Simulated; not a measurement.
# All-electron card of Cu

```xyz
1
Lattice="-1.4428 1.4428 1.3761 1.4428 -1.4428 1.3761 1.4428 1.4428 -1.3761" Properties=species:S:1:pos:R:3 pbc="T T T"
Cu    0.0000    0.0000    0.0000
```

Conventional cell: a = 2.886 Å, b = 2.886 Å, c = 2.752 Å, α = 90.00°, β = 90.00°, γ = 90.00°. Around Cu (atom 1) lie 10 Cu at 2.46 to 2.75 Å.

Structure from Materials Project entry mp-998890 (possibly hypothetical), not relaxed further.

Theory: DFT, r2SCAN, all-electron LAPW, scalar-relativistic.

Settings: a Γ-centred 18×18×18 k mesh, Fermi–Dirac smearing of 0.05 eV, basis error target 1 meV/atom, no spin polarisation.

```
Density of states at the Fermi level (0.2 eV bin) : 0.31 states/eV per cell
Volume per atom                                   : 77.3 bohr³
```

Q: Predict this quantity. Stress xx, yy, zz (compression positive).

A: 0.26, 0.26, 0.08 GPa.

Q: Pressure at this cell: what does the calculation give?

A: 2.0 kbar.

Q: Band gap: what does the calculation give?

A: none: with an odd electron count and no spin polarisation the bands can't all be full, a metal in this set-up (spin order or a larger cell could open a gap).

Time and hardware: the run behind this took 52 s of wall time on one thread of AMD EPYC 7R43 (Zen 3), with a peak memory of 0.61 GiB. Launch command: `dft run input.yaml --threads 1 --pin off --max-ram 2048MiB --backend cpu --events-out ev --progress --plain --runs-dir out`. The host was shared, and the program was a development build.
